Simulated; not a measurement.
A plane-wave DFT run (scalar-relativistic PAW potentials unless the input names others): input and command.

```yaml
crystal:
  lattice:
    - [3.3086866844, -3.3086866844, 0.0]
    - [3.3086866844, 0.0, -3.3086866844]
    - [6.444168288, 6.444168288, 6.444168288]
  atoms:
    - { symbol: Cd, position: [0.6666666667, 0.6666666667, 0.1283939545] }
    - { symbol: Cd, position: [0.0, 0.0, 0.812979156] }
    - { symbol: Cd, position: [0.3333333333, 0.3333333333, 0.4706865553] }
    - { symbol: Te, position: [0.6666666667, 0.6666666667, 0.8985523062] }
    - { symbol: Te, position: [1.0, 1.0, 0.5562597055] }
    - { symbol: Te, position: [0.3333333333, 0.3333333333, 0.2139671047] }
basis:
  ecutwfc: 420
kpoints:
  mp_grid: { grid: [8, 8, 3] }
hamiltonian:
  xc: pbe
  pseudopotentials: { kind: nc }
scf:
  occupations: { method: gaussian, width: 0.05 }
  max_iter: 50
output:
  forces: true
  eigenvalues: true
  stress: true
magnetization:
  spin_polarized: true
  spin_orbit: true
```

```bash
dft run input.yaml --threads 2 --pin off --max-ram 5120MiB --backend cpu --events-out ev --progress --plain --runs-dir out
```

Task: Will this input run?

Result: The program refuses it, because of spin-orbit coupling on scalar files and without noncollinear: true (magnetization: not typed → {"spin_polarized": true, "spin_orbit": true}; hamiltonian.pseudopotentials: not typed → {"kind": "nc"}). Without those keys it is accepted.

Abridged log:
```
Error: 2 input errors — fix all and re-run
  1. inconsistent input (magnetization.spin_orbit, magnetization.noncollinear): true requires noncollinear: true — spin–orbit coupling acts on 2-spinor wavefunctions; set both flags
  2. inconsistent input (magnetization.spin_orbit, hamiltonian.pseudopotentials.kind): true requires a fully-relativistic hamiltonian.pseudopotentials.kind (nc_fr or paw_fr), or kind: all_electron without datasets and paw, which then solves Dirac's equation on LAPW. paw_fr resolves this project's PAW files (source: dft) by j as it reads them
```